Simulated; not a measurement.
## Z2 indices of HgBr — the program, plane waves and PAW

Space group I4/mmm (No. 139), 4 atoms in the cell of the first input below: a = 6.515 Å, b = 6.515 Å, c = 6.515 Å, α = 138.37°, β = 138.37°, γ = 60.33°.

The structure is a measured one, not always of the ambient phase, with its volume kept and shape and atoms relaxed (pressure 1.9 GPa with this functional, without spin–orbit coupling). Functional: PBE.

Input:

```yaml
crystal:
  lattice:
    - [-2.31495802, 2.31495802, 5.6324878617]
    - [2.31495802, -2.31495802, 5.6324878617]
    - [2.31495802, 2.31495802, -5.6324878617]
  atoms:
    - { symbol: Hg, position: [0.1155090449, 0.1155090449, 0.0] }
    - { symbol: Hg, position: [0.8844909551, 0.8844909551, 0.0] }
    - { symbol: Br, position: [0.3458450667, 0.3458450667, 0.0] }
    - { symbol: Br, position: [0.6541549333, 0.6541549333, 0.0] }
basis:
  ecutwfc: 420
  ecutrho_ratio: 4
kpoints:
  mp_grid: { grid: [6, 6, 6] }
hamiltonian:
  xc: pbe
scf:
  occupations: { method: gaussian, width: 0.05 }
output:
  forces: true
  stress: true
  eigenvalues: true
  populations: true
  topological_invariants: true
magnetization:
  noncollinear: true
  spin_orbit: true
```

```bash
dft run input.yaml --threads 8 --pin off --max-ram 15360MiB --backend cpu --events-out ev --progress --plain --runs-dir out
```

Time: 2.8 min on 8 threads of Arm Neoverse V1, on a shared host, peak memory 1.4 GiB.

Without spin–orbit coupling the gap on a 10×10×10 mesh is 1.76 eV. With it, in a separate run (self-consistent on 8×8×8, bands on 12×12×12), a gap of 1.76 eV parts the filled from the empty bands, against 1.86 eV on its self-consistent mesh (a gap on a mesh is an upper bound, as the edges may lie between its points, so gaps on unlike meshes don't measure the coupling's effect alone). The indices are those of the lowest 54 bands, and their direct separation from the next band is open.

Odd-parity bands among them at the eight time-reversal-invariant momenta (inversion centre at 0.000 0.000 0.000):

```csv
k,odd bands
0.0 0.0 0.0,26
0.0 0.0 0.5,26
0.0 0.5 0.0,26
0.0 0.5 0.5,26
0.5 0.0 0.0,26
0.5 0.0 0.5,26
0.5 0.5 0.0,26
0.5 0.5 0.5,26
```

Question: What are the Z2 indices by the rule of Fu and Kane?

Answer: Each Kramers pair counts once, so δ = (−1)^(odd bands / 2): −, −, −, −, −, −, −, −. The product of all eight gives ν0, the products over the planes k_i = 1/2 the weak indices: (0;000). The Wilson-loop planes give (0;000).

Question: The cell is scaled in volume by 0.96 and 1.05 with the atoms carried along. Do the indices change?

Answer: No.

```tsv
volume ratio	pressure with spin–orbit coupling (GPa)	smallest direct separation sampled (eV)	at k	separation	Z2
0.96	3.4	2.603	0.33 0.33 -0.33	open	(0;000)
1.00	1.6	2.456	0.33 0.33 -0.33	open	(0;000)
1.05	-0.2	2.281	0.33 0.33 -0.33	open	(0;000)
```

Caveats: Kohn–Sham gaps are too small; Z2 indices don't see topology that rests on crystal symmetry, and an even number of inversions cancels; atoms feel forces of up to 0.14 eV/Å at volume ratio 0.96; atoms feel forces of up to 0.29 eV/Å at volume ratio 1.05.

HgBr comes out as an ordinary insulator in the Z2 sense, and its chemistry explains why. The negative δ at every momentum is no sign of band inversion: only a change of sign between momenta could make an index nontrivial, and the count of odd bands is the same at all eight. That count is what localised bonds would give. Orbitals on atoms paired by inversion form even and odd combinations in equal number, while the filled Hg–Hg σ bond, centred on the inversion point, adds one even Kramers pair. Its antibonding partner stays empty.

The smallest sampled direct separation falls from 2.603 to 2.281 eV on expansion, but remains far from closing. Uniform scaling also stretches the covalent bonds within the Br–Hg–Hg–Br units, which probably weakens their bonding–antibonding splitting. Real compression would mostly shorten the softer contacts between molecules, so this trend shouldn't be read as the pressure dependence of the gap.
